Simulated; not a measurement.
Run this with the program's Python interface and show what comes out.

The script, `run_hull.py`:
```python
"""Stability of Li-In compounds against each other, after relaxing cells and atoms."""

from collections import Counter
import warnings

import dft as az
import numpy as np
from scipy.spatial import ConvexHull

ECUT = 520
KSPACING = 0.15
SMEARING = "fermi_dirac"
SMEARING_WIDTH = 0.05


def solve(name, crystal):
    calc = (
        crystal.calculation()
        .functional(az.Functional.PBESOL)
        .basis(ECUT)
        .kpoints(spacing=KSPACING)
        .occupations(SMEARING, width=SMEARING_WIDTH)
    )
    calc = calc.relax(force_tolerance=0.03, max_steps=40, cell=True)
    return calc.run()


def counts(outcome):
    return Counter(site.symbol for site in outcome.lattice.sites)

def formation_energy(outcome, mu):
    n = counts(outcome)
    return (outcome.report["energy_sigma0_ev"] - sum(k * mu[element] for element, k in n.items())) / sum(n.values())


def main() -> None:
    warnings.simplefilter("ignore")

    phases = {}
    liin3_pm_3m = (
        az.Lattice.cubic(4.49285)
        .space_group(221)
        .atom("Li", [0.5, 0.5, 0.5])
        .atom("In", [0.5, 0.0, 0.0])
    )
    phases["LiIn3 Pm-3m"] = liin3_pm_3m
    liin_fd_3m = (
        az.Lattice.fcc(6.786)
        .space_group(227, origin_choice=1)
        .atom("Li", [0.5, 0.0, 0.5])
        .atom("In", [0.0, 0.0, 0.5])
        .primitive()
    )
    phases["LiIn Fd-3m"] = liin_fd_3m
    li3in_fm_3m = (
        az.Lattice.from_parameters(4.657669, 4.657669, 4.657669, alpha=60.0, beta=60.0, gamma=60.0)
        .atom("Li", [0.25, 0.25, 0.25])
        .atom("Li", [0.75, 0.75, 0.75])
        .atom("Li", [0.5, 0.5, 0.5])
        .atom("In", [0.0, 0.0, 0.0])
    )
    phases["Li3In Fm-3m"] = li3in_fm_3m
    li = (
        az.Lattice.of([-1.75465, 1.75465, 1.75465], [1.75465, -1.75465, 1.75465], [1.75465, 1.75465, -1.75465])
        .atom("Li", [0.0, 0.0, 0.0])
    )
    phases["Li"] = li
    in_cell = (
        az.Lattice.from_parameters(3.25094, 3.25094, 4.9474, alpha=90, beta=90, gamma=90)
        .space_group(139, hermann_mauguin="I4/mmm")
        .atom("In", [0.0, 0.0, 0.0])
        .primitive()
    )
    phases["In"] = in_cell

    done = {}
    for name, crystal in phases.items():
        done[name] = solve(name, crystal)
        print(f"{name}: {done[name].report['energy_sigma0_ev']:.4f} eV, {len(done[name].lattice.sites)} atoms")

    # chemical potentials of the elements at zero temperature
    references = {"Li": "Li", "In": "In"}
    mu = {element: done[name].report["energy_sigma0_ev"] / len(done[name].lattice.sites) for element, name in references.items()}
    points = sorted((counts(o)["In"] / len(o.lattice.sites), formation_energy(o, mu), name) for name, o in done.items())

    xy = np.array([(x, e) for x, e, _ in points] + [(0.5, 10.0)])
    hull = sorted(tuple(xy[i]) for i in ConvexHull(xy).vertices if xy[i, 1] < 5)
    rows = [(name, x, e, e - np.interp(x, *zip(*hull))) for x, e, name in points]
    print("     phase       x(In)  E_form (eV/atom)  above hull (eV/atom)")
    for row in rows:
        print(f"{str(row[0]):>10}  {row[1]:10.3f}  {row[2]:16.4f}  {row[3]:20.4f}")
    print("on the hull of these phases:", ", ".join(row[0] for row in rows if row[3] < 1e-6))


if __name__ == "__main__":
    main()
```

```console
$ python run_hull.py
LiIn3 Pm-3m: -16779.8962 eV, 4 atoms
LiIn Fd-3m: -11458.0236 eV, 4 atoms
Li3In Fm-3m: -6135.4329 eV, 4 atoms
Li: -202.9966 eV, 1 atoms
In: -5525.4089 eV, 1 atoms
     phase       x(In)  E_form (eV/atom)  above hull (eV/atom)
        Li       0.000            0.0000                0.0000
Li3In Fm-3m       0.250           -0.2585                0.0000
LiIn Fd-3m       0.500           -0.3031                0.0000
LiIn3 Pm-3m       0.750           -0.1682                0.0000
        In       1.000            0.0000                0.0000
on the hull of these phases: Li, Li3In Fm-3m, LiIn Fd-3m, LiIn3 Pm-3m, In
```

Caveats:
- Total energies depend on the potentials; only differences at equal settings carry meaning.
- The cells come from databases of deposited and of computed structures, and not all need be stable phases.
- Differences under 10 to 15 meV an atom lie within the error of mesh and functional, so such verdicts may flip; only the cells listed enter the hull.
- Wall time of the script: 2.6 min on 1 thread of Arm Neoverse V1, with other jobs on the host, peak memory 0.69 GiB.
